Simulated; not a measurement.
# GeS2: field gradients as cell or settings change, part 2 of 4

Aim: follow the field gradients at the nuclei of GeS2 through further changes. The cell is an entry of the Crystallography Open Database (COD). Its positions were relaxed in an earlier run. Planned: ions relaxed at fixed cell; functional r2SCAN at the relaxed positions; a check of ecutwfc with xc; a check of xc.

DFT, PBE, plane-wave PAW, default files, scalar-relativistic, frozen cores, as far as a step names no other.

## 3. Functional r2SCAN at the relaxed positions

Input file input.yaml:

```yaml
crystal:
  lattice:
    - [0.0, 11.17, 3.43]
    - [5.83, 0.0, 3.43]
    - [5.83, 11.17, 0.0]
  atoms:
    - { symbol: Ge, position: [0.005960551, 0.005960551, -0.005960551] }
    - { symbol: Ge, position: [0.255960551, 0.255960551, 0.244039449] }
    - { symbol: Ge, position: [0.0033322975, 0.9715588285, 0.2744803579] }
    - { symbol: Ge, position: [0.9715588285, 0.0033322975, 0.7506285161] }
    - { symbol: Ge, position: [0.4993714839, 0.9755196421, 0.2784411715] }
    - { symbol: Ge, position: [0.9755196421, 0.4993714839, 0.2466677025] }
    - { symbol: S, position: [0.2348458715, 0.1780730733, 0.9159362296] }
    - { symbol: S, position: [0.1780730733, 0.2348458715, 0.6711448255] }
    - { symbol: S, position: [0.5788551745, 0.3340637704, 0.0719269267] }
    - { symbol: S, position: [0.3340637704, 0.5788551745, 0.0151541285] }
    - { symbol: S, position: [0.6608002626, 1.0239388255, 0.3019273646] }
    - { symbol: S, position: [1.0239388255, 0.6608002626, 0.0133335473] }
    - { symbol: S, position: [0.2366664527, 0.9480726354, 0.2260611745] }
    - { symbol: S, position: [0.9480726354, 0.2366664527, 0.5891997374] }
    - { symbol: S, position: [0.7522927939, 0.6131974962, 0.5040241029] }
    - { symbol: S, position: [0.6131974962, 0.7522927939, 0.130485607] }
    - { symbol: S, position: [0.119514393, 0.7459758971, 0.6368025038] }
    - { symbol: S, position: [0.7459758971, 0.119514393, 0.4977072061] }
kpoints:
  mp_grid: { grid: [6, 6, 6] }
scf:
  occupations: { method: fermi_dirac, width: 0.02 }
hamiltonian:
  xc: r2scan
  pseudopotentials: { kind: paw, frozen_core: stored }
output:
  forces: true
  stress: true
  populations: true
  efg: { quadrupole_moments_barn: { Ge: -0.196, S: -0.0694 } }
  write_density: true
  write_potential: true
  elf: true
  volumetric_format: npy
```

On the command line:

```
dft run input.yaml --threads 4 --pin off --max-ram 8192MiB --backend cpu --events-out ev --progress --plain --runs-dir out
```

The log of the run:

```text
Warning: RAYON_NUM_THREADS=4 ignored (pool sized by the plan → 4); use --threads N
Engine: dft, x86_64-unknown-linux-gnu
Pseudopotentials: kind: paw
Pseudopotential: Ge, paw, valence charge 14, recommended cutoff 500 eV (meta_gga), Ge.paw
Pseudopotential: S, paw, valence charge 6, recommended cutoff 500 eV (meta_gga), S.paw
Functional definition: r2SCAN
  parameter k0 = 0.174
  parameter k1 = 0.065
  parameter a1 = 4.9479
  exchange = r2scan_x(k0 = k0, k1 = k1, a1 = a1)
  correlation = r2scan_c
Crystal: 18 atoms, lattice volume = 446.731 Å³
Basis set: ecut = 500 eV, 11349 PW (Γ), exchange–correlation on 360×200×384 points (64 copies of the dense FFT grid, shifted against one another)
Bands: 96, of which v1, the nominal top of the filled ones, is band 78 counted from 1 (77 counted from 0)
Symmetry: 4 space group operations
Space group: Fdd2 (ITA 43), of the structure as read, at distance tolerance 7.6e-5 Å
k-points: 46 of 216 (time reversal used)
Non-local potential: Ge, projectors of the file, l = 0: 2, l = 1: 2, l = 2: 3, l = 3: 1
Non-local potential: S, projectors of the file, l = 0: 2, l = 1: 2, l = 2: 2
PAW form: soft (Blöchl's): semilocal exchange-correlation on the pseudo side does not see the compensation charge
PAW frozen core: Ge, as the file was generated: the input asks for it (`frozen_core: stored`)
PAW frozen core: S, as the file was generated: the input asks for it (`frozen_core: stored`)
PAW one-centre angular grid: Ge, 590 points (default); XC on 160 Gauss nodes
PAW one-centre angular grid: S, 302 points (default); XC on 160 Gauss nodes
Initial density: superposition of atomic densities (neutral atoms: chi_scale 0, normalization atom), corrected by the library's trained network
Initial wavefunctions: pseudopotential atomic-orbital guess
Functional: x = r2scan, c = r2scan; τ floored in thin density (d = 2e-4 eV/Å³)
SCF iter   1: F=—  HF=-36694.163773 eV  |F-HF|=—  |Δ(HF+E_count)|=         —  Δρ=5.75e-3  dr2=7.07e-2  dr2_τ=1.62e-1  ethr=1.77e-3  ⟨swp⟩=6.0  Hψ=17513  notcnv=0  defer=53
preconditioner: auto → Resta (q_TF=auto, 2.289 Å⁻¹)  ε∞=3.8  [insulator: Δε(μ)=2.631 eV  Ē_g=10.210 eV  σ=0.020 eV  W_gap=1.00  n_scr=98 (ndim 8)  ℏωp=17.2 eV  f_vac=0.112  D(μ)=0.00/eV (n_scr^D=0)  ε∞_Penn≈3.8]
SCF iter   2: F=—  HF=-36694.245957 eV  |F-HF|=—  |Δ(HF+E_count)|=   8.22e-2  Δρ=2.45e-3  dr2=2.26e-2  dr2_τ=5.59e-4  ethr=4.53e-5  ⟨swp⟩=2.9  Hψ=9086  notcnv=0  defer=554
SCF iter   3: F=—  HF=-36694.241228 eV  |F-HF|=—  |Δ(HF+E_count)|=   4.73e-3  Δρ=1.45e-3  dr2=6.63e-3  dr2_τ=7.07e-5  ethr=1.45e-5  ⟨swp⟩=3.0  Hψ=7724  notcnv=0  defer=554
SCF iter   4: F=—  HF=-36694.240730 eV  |F-HF|=—  |Δ(HF+E_count)|=   4.97e-4  Δρ=1.54e-4  dr2=1.16e-4  dr2_τ=4.15e-6  ethr=4.25e-6  ⟨swp⟩=2.0  Hψ=5192  notcnv=0  defer=554
SCF iter   5: F=—  HF=-36694.240784 eV  |F-HF|=—  |Δ(HF+E_count)|=   5.39e-5  Δρ=3.95e-5  dr2=1.22e-5  dr2_τ=3.85e-7  ethr=7.44e-8  ⟨swp⟩=2.0  Hψ=7450  notcnv=0  defer=554
SCF iter   6: F=—  HF=-36694.240722 eV  |F-HF|=—  |Δ(HF+E_count)|=   6.25e-5  Δρ=1.23e-5  dr2=1.25e-6  dr2_τ=6.42e-8  ethr=7.82e-9  ⟨swp⟩=3.0  Hψ=7450  notcnv=0  defer=554
SCF iter   7: F=—  HF=-36694.240722 eV  |F-HF|=—  |Δ(HF+E_count)|=   5.91e-7  Δρ=5.12e-6  dr2=1.74e-7  dr2_τ=4.97e-9  ethr=7.99e-10  ⟨swp⟩=2.0  Hψ=7450  notcnv=0  defer=554
SCF iter   8: F=-36694.240722 eV  HF=-36694.240722 eV  |F-HF|=9.31e-9  |Δ(HF+E_count)|=   1.49e-9  Δρ=2.04e-6  dr2=2.83e-8  dr2_τ=7.26e-10  ethr=6.41e-11  ⟨swp⟩=14.5  Hψ=35288  notcnv=0
SCF 1 converged in 8 iterations: F = -36694.240722 eV  dr2 = 2.83e-8
SCF converged after 8 iterations
Free energy (F): -36694.240722 eV
Harris-Foulkes:  -36694.240722 eV  (|F-HF|=9.31e-9)
Internal energy: -36694.240722 eV  (E = F + TS)
E sigma→0 (E₀):  -36694.240722 eV
Fermi energy:    4.771408 eV
--- Per-component energies (eV) ---
  E_band       = -1491.888987
  E_kinetic    = 1933.671103
  E_local      = -21177.608853  (includes V_loc(G=0)·N_el)
  E_nonlocal   = 2869.103525
  E_hartree    = 9185.629875
  E_xc         = -1506.909340
  E_vxc        = -1531.308184  (∫ρ·V_xc dr)
  E_paw        = -19530.987620  (= ΣΔE_a)
  E_vpaw       = -2034.092948  (= ΣTr[D̂ρ^β])
  E_aug_tail   = 0.000108  (compensation charges beyond the density's cutoff)
  E_vtau       = 77.079065  (kinetic-family band-sum trace: ∫τ·v_τ [+ j·A + Jᵃ·Aᵃ] dr)
  E_ewald      = -8467.139519
  E_smearing   = -0.000000  (= −TS)
  E_closure    = -0.000000  (closes the sum)
  Σ components = -36694.240722   (vs F -36694.240722, Δ=0.00e0)
--- Forces (eV/Å), atoms counted from 1 ---
  atom   1  Ge     0.00000000     0.00000000     0.09034708
  atom   2  Ge     0.00000000     0.00000000     0.09034708
  atom   3  Ge     0.02761925     0.00343840    -0.05170430
  atom   4  Ge    -0.02761925    -0.00343840    -0.05170430
  atom   5  Ge    -0.02761925     0.00343840    -0.05170430
  atom   6  Ge     0.02761925    -0.00343840    -0.05170430
  atom   7  S      0.05262434    -0.03777692    -0.37278356
  atom   8  S     -0.05262434     0.03777692    -0.37278356
  atom   9  S     -0.05262434    -0.03777692    -0.37278356
  atom  10  S      0.05262434     0.03777692    -0.37278356
  atom  11  S     -0.28869260    -0.22294875     0.04215404
  atom  12  S      0.28869260     0.22294875     0.04215404
  atom  13  S      0.28869260    -0.22294875     0.04215404
  atom  14  S     -0.28869260     0.22294875     0.04215404
  atom  15  S     -0.20756013    -0.02550630     0.33714711
  atom  16  S      0.20756013     0.02550630     0.33714711
  atom  17  S      0.20756013    -0.02550630     0.33714711
  atom  18  S     -0.20756013     0.02550630     0.33714711
  max |Σ_I F_I| component: 5.27e-5 eV/Å
--- Stress (GPa, compression-positive) ---
        0.105733       0.000000       0.000000
        0.000000       0.323052       0.000000
        0.000000       0.000000      -0.505967
  P = ⅓ Tr σ = -0.0257 GPa (-0.257 kbar)
--- PAW observables at the nuclei: V_zz in 10²¹ V/m², potentials from the cell's mean, atoms counted from 1 ---
  atom   1  Ge V_zz =    -2.048709   η = 0.1454   by run symmetry: allowed   C_q = +9.7094 MHz
            electrostatic potential = -4316.920714 V   contact ρ = none
  atom   2  Ge V_zz =    -2.048709   η = 0.1454   by run symmetry: allowed   C_q = +9.7094 MHz
            electrostatic potential = -4316.920714 V   contact ρ = none
  atom   3  Ge V_zz =    -1.436382   η = 0.3567   by run symmetry: allowed   C_q = +6.8074 MHz
            electrostatic potential = -4316.953756 V   contact ρ = none
  atom   4  Ge V_zz =    -1.436382   η = 0.3567   by run symmetry: allowed   C_q = +6.8074 MHz
            electrostatic potential = -4316.953756 V   contact ρ = none
  atom   5  Ge V_zz =    -1.436382   η = 0.3567   by run symmetry: allowed   C_q = +6.8074 MHz
            electrostatic potential = -4316.953756 V   contact ρ = none
  atom   6  Ge V_zz =    -1.436382   η = 0.3567   by run symmetry: allowed   C_q = +6.8074 MHz
            electrostatic potential = -4316.953756 V   contact ρ = none
  atom   7  S  V_zz =   -18.616766   η = 0.4188   by run symmetry: allowed   C_q = +31.2405 MHz
            electrostatic potential = -1629.906498 V   contact ρ = none
  atom   8  S  V_zz =   -18.616766   η = 0.4188   by run symmetry: allowed   C_q = +31.2405 MHz
            electrostatic potential = -1629.906498 V   contact ρ = none
  atom   9  S  V_zz =   -18.616766   η = 0.4188   by run symmetry: allowed   C_q = +31.2405 MHz
            electrostatic potential = -1629.906498 V   contact ρ = none
  atom  10  S  V_zz =   -18.616766   η = 0.4188   by run symmetry: allowed   C_q = +31.2405 MHz
            electrostatic potential = -1629.906498 V   contact ρ = none
  atom  11  S  V_zz =   -19.662017   η = 0.4338   by run symmetry: allowed   C_q = +32.9945 MHz
            electrostatic potential = -1630.006757 V   contact ρ = none
  atom  12  S  V_zz =   -19.662017   η = 0.4338   by run symmetry: allowed   C_q = +32.9945 MHz
            electrostatic potential = -1630.006757 V   contact ρ = none
  atom  13  S  V_zz =   -19.662017   η = 0.4338   by run symmetry: allowed   C_q = +32.9945 MHz
            electrostatic potential = -1630.006757 V   contact ρ = none
  atom  14  S  V_zz =   -19.662017   η = 0.4338   by run symmetry: allowed   C_q = +32.9945 MHz
            electrostatic potential = -1630.006757 V   contact ρ = none
  atom  15  S  V_zz =   -18.927047   η = 0.3718   by run symmetry: allowed   C_q = +31.7612 MHz
            electrostatic potential = -1629.996243 V   contact ρ = none
  atom  16  S  V_zz =   -18.927047   η = 0.3718   by run symmetry: allowed   C_q = +31.7612 MHz
            electrostatic potential = -1629.996243 V   contact ρ = none
  atom  17  S  V_zz =   -18.927047   η = 0.3718   by run symmetry: allowed   C_q = +31.7612 MHz
            electrostatic potential = -1629.996243 V   contact ρ = none
  atom  18  S  V_zz =   -18.927047   η = 0.3718   by run symmetry: allowed   C_q = +31.7612 MHz
            electrostatic potential = -1629.996243 V   contact ρ = none
--- Band table (eV; the first three rows and the last of 46) ---
  k-point 0: bands = ["-21.6931", "-21.6912", "-21.6769", "-21.6766", "-21.6743", "-21.6733", "-21.6602", "-21.6585", "-21.6556", "-21.6521", "-21.6516", "-21.6516", "-21.6450", "-21.6390", "-21.6360", "-21.6309", "-21.6252", "-21.6245", "-21.6174", "-21.6173", "-21.6086", "-21.6059", "-21.5976", "-21.5966", "-21.5935", "-21.5921", "-21.5918", "-21.5910", "-21.5887", "-21.5882", "-11.3892", "-10.8859", "-10.3060", "-9.5625", "-9.5339", "-9.4427", "-8.9182", "-8.7774", "-8.7691", "-8.7236", "-8.7209", "-8.6964", "-5.0057", "-4.7561", "-4.7243", "-3.6759", "-3.2182", "-2.6108", "-1.6694", "-1.0654", "-1.0652", "-0.1788", "-0.1347", "-0.0630", "0.0591", "0.1539", "0.2161", "0.5561", "0.7997", "1.0833", "1.2161", "1.2622", "1.4152", "1.5032", "1.6444", "1.7752", "1.7886", "2.5013", "2.7478", "2.8998", "2.9145", "3.0010", "3.1617", "3.1713", "3.1737", "3.2635", "3.3103", "3.3118", "6.1084", "6.3801", "6.5119", "6.6230", "6.7100", "6.8113", "7.9373", "7.9593", "8.2965", "8.3200", "8.6922", "8.8899", "8.9224", "9.0353", "9.1580", "9.5395", "9.6184", "9.6825"]
  k-point 1: bands = ["-21.6930", "-21.6912", "-21.6768", "-21.6758", "-21.6744", "-21.6730", "-21.6605", "-21.6588", "-21.6555", "-21.6530", "-21.6516", "-21.6497", "-21.6447", "-21.6392", "-21.6359", "-21.6310", "-21.6262", "-21.6249", "-21.6174", "-21.6174", "-21.6085", "-21.6061", "-21.5975", "-21.5964", "-21.5932", "-21.5926", "-21.5917", "-21.5912", "-21.5885", "-21.5881", "-11.3343", "-10.8538", "-10.2969", "-9.6411", "-9.5760", "-9.4811", "-8.9426", "-8.8043", "-8.7949", "-8.7369", "-8.7160", "-8.6820", "-4.8909", "-4.7513", "-4.6214", "-3.6515", "-3.1280", "-2.5041", "-1.5966", "-1.1717", "-0.8953", "-0.3677", "-0.1716", "-0.0893", "0.0428", "0.2329", "0.3594", "0.5380", "0.7573", "0.9835", "1.1088", "1.2609", "1.3171", "1.3803", "1.6964", "1.7668", "1.8553", "2.4792", "2.6583", "2.7104", "2.8289", "2.9416", "3.0290", "3.0906", "3.1346", "3.2719", "3.3069", "3.3458", "6.1006", "6.4596", "6.6448", "6.7335", "6.7855", "6.9390", "8.0251", "8.1258", "8.2692", "8.3625", "8.5686", "8.7977", "8.8620", "9.0634", "9.1777", "9.5770", "9.7001", "9.7924"]
  k-point 2: bands = ["-21.6927", "-21.6914", "-21.6767", "-21.6749", "-21.6745", "-21.6710", "-21.6627", "-21.6593", "-21.6554", "-21.6535", "-21.6517", "-21.6463", "-21.6442", "-21.6397", "-21.6360", "-21.6311", "-21.6292", "-21.6250", "-21.6176", "-21.6175", "-21.6083", "-21.6066", "-21.5973", "-21.5958", "-21.5937", "-21.5928", "-21.5914", "-21.5909", "-21.5886", "-21.5883", "-11.2034", "-10.7625", "-10.3344", "-9.8142", "-9.6711", "-9.5143", "-8.9908", "-8.8457", "-8.8183", "-8.7729", "-8.7200", "-8.6669", "-4.7760", "-4.7070", "-4.3390", "-3.5337", "-2.9984", "-2.2582", "-1.3945", "-1.2037", "-0.7545", "-0.5681", "-0.2988", "-0.2288", "0.0093", "0.1989", "0.4683", "0.6106", "0.7368", "0.8480", "0.9783", "1.1476", "1.2744", "1.2965", "1.4850", "1.6379", "1.9941", "2.3162", "2.4087", "2.5718", "2.7168", "2.7946", "2.9248", "3.0022", "3.1143", "3.2500", "3.3387", "3.3686", "6.2288", "6.4302", "6.6303", "6.8804", "7.0508", "7.2054", "8.0366", "8.1023", "8.2657", "8.4771", "8.5930", "8.7286", "8.8577", "9.2034", "9.2710", "9.5656", "9.7012", "9.7770"]
  k-point 45: bands = ["-21.6920", "-21.6920", "-21.6754", "-21.6754", "-21.6677", "-21.6677", "-21.6661", "-21.6661", "-21.6550", "-21.6550", "-21.6444", "-21.6444", "-21.6413", "-21.6413", "-21.6356", "-21.6356", "-21.6301", "-21.6301", "-21.6179", "-21.6179", "-21.6076", "-21.6076", "-21.5958", "-21.5958", "-21.5940", "-21.5940", "-21.5899", "-21.5899", "-21.5893", "-21.5893", "-10.7998", "-10.7998", "-10.3414", "-10.3414", "-9.5023", "-9.5023", "-8.9330", "-8.9330", "-8.9015", "-8.9015", "-8.7672", "-8.7672", "-4.4552", "-4.4552", "-3.5203", "-3.5203", "-2.7740", "-2.7740", "-1.0117", "-1.0117", "-1.0096", "-1.0096", "-0.2451", "-0.2451", "-0.1339", "-0.1339", "0.2564", "0.2564", "0.8151", "0.8151", "1.0830", "1.0830", "1.4606", "1.4606", "1.7477", "1.7477", "1.9063", "1.9063", "2.3060", "2.3060", "2.4144", "2.4144", "2.8521", "2.8521", "3.0891", "3.0891", "3.3830", "3.3830", "6.6841", "6.6841", "7.0561", "7.0561", "7.1478", "7.1478", "8.1744", "8.1744", "8.2465", "8.2465", "9.1378", "9.1378", "9.1574", "9.1574", "9.3621", "9.3621", "9.4925", "9.4925"]
--- Löwdin populations: 18 sites ---
  site symbol       q [e]
     0     Ge     13.3606
     1     Ge     13.3606
     2     Ge     13.3758
     3     Ge     13.3758
     4     Ge     13.3758
     5     Ge     13.3758
     6      S      6.2401
     7      S      6.2401
     8      S      6.2401
     9      S      6.2401
    10      S      6.2210
    11      S      6.2210
    12      S      6.2210
    13      S      6.2210
    14      S      6.2165
    15      S      6.2165
    16      S      6.2165
    17      S      6.2165
  spilling = 0.006829 (of n_electrons = 156.000000)
```

Wall time 47 s (4 threads of AMD EPYC 9R45 (Zen 5), shared host); peak memory 3.9 GiB.

The run ends with gap on the mesh 2.65 eV, largest force 0.397 eV/Å, pressure 0.0 GPa.

Beside the values of step 2 (V_zz in 10²¹ V/m²):

```
site          atoms  V_zz, PBE, rigid cores  V_zz, r2SCAN, rigid cores  η, PBE, rigid cores  η, r2SCAN, rigid cores
 Ge1           1, 2                   -2.05                      -2.05                 0.06                    0.15
 Ge3     3, 4, 5, …                   -1.44                      -1.44                 0.23                    0.36
  S7     7, 8, 9, …                  -18.60                     -18.62                 0.41                    0.42
 S11  11, 12, 13, …                  -19.87                     -19.66                 0.42                    0.43
 S15  15, 16, 17, …                  -18.93                     -18.93                 0.37                    0.37
```

The sizes of the gradients above 0.15 moved by 0.1 % in the median, 1.0 % at the site that moves most (small gradients counted from 0.15; S11, -19.867 to -19.662). The cutoff follows the datasets, from 420 to 500 eV. With rigid cores the core electrons don't respond to the crystal's field.

Density in a lattice plane of the grid's cell (edges 11.68 and 12.60 Å, at 0.003 of the third edge), which holds Ge and S.

Ten even steps from ' ' (0.01 e/Å³) to '@' (54.08 e/Å³):
```
  --                                        
                                            
                                            
                                        ....
--                                        ++
....                                        
                                            
                                            
                                            
                                            
                                            
                                            
                                            
..                  ::::                  ..
----                  ----                  
                                            
                                            
                                            
                                          ::
@@                                          
```
Columns run along the first of these edges and rows up along the second, over one cell in 22 and 20 even steps from the bottom left corner. Atoms in the plane (fractional): Ge at (0.01, 0.99), Ge at (0.97, 0.75), S at (0.66, 0.30).

ELF in the same plane.

Values, 12 rows by 12 columns:
```
0.38 0.13 0.44 0.80 0.52 0.01 0.11 0.01 0.03 0.34 0.38 0.17
0.42 0.46 0.25 0.16 0.48 0.04 0.01 0.00 0.18 0.23 0.30 0.18
0.02 0.49 0.38 0.08 0.02 0.03 0.34 0.46 0.02 0.66 0.58 0.23
0.30 0.26 0.27 0.23 0.02 0.00 0.47 0.89 0.87 0.03 0.64 0.53
0.19 0.32 0.41 0.06 0.02 0.04 0.01 0.81 0.83 0.87 0.05 0.24
0.07 0.05 0.20 0.30 0.08 0.23 0.76 0.10 0.72 0.77 0.71 0.03
0.17 0.42 0.08 0.15 0.38 0.27 0.72 0.91 0.35 0.36 0.71 0.41
0.31 0.61 0.80 0.15 0.18 0.19 0.34 0.71 0.53 0.38 0.16 0.24
0.03 0.33 0.67 0.73 0.16 0.22 0.03 0.34 0.64 0.73 0.15 0.22
0.42 0.26 0.48 0.67 0.78 0.11 0.20 0.26 0.35 0.62 0.74 0.17
0.38 0.62 0.55 0.32 0.91 0.89 0.04 0.21 0.41 0.12 0.40 0.21
0.08 0.46 0.75 0.61 0.06 0.81 0.56 0.02 0.28 0.30 0.04 0.29
```
Columns run along the first of these edges and rows up along the second, over one cell in 12 and 12 even steps from the bottom left corner. Atoms in the plane (fractional): Ge at (0.01, 0.99), Ge at (0.97, 0.75), S at (0.66, 0.30).

Both are smooth fields of the valence electrons: close to the nuclei they are not physical.

Outside the cores ELF peaks at 0.95 beside S, off the lines to its neighbours, 0.9 Å from S; 0.85 on the S–Ge line, 0.9 Å from S.

(Part 2 of 4 ends here.)
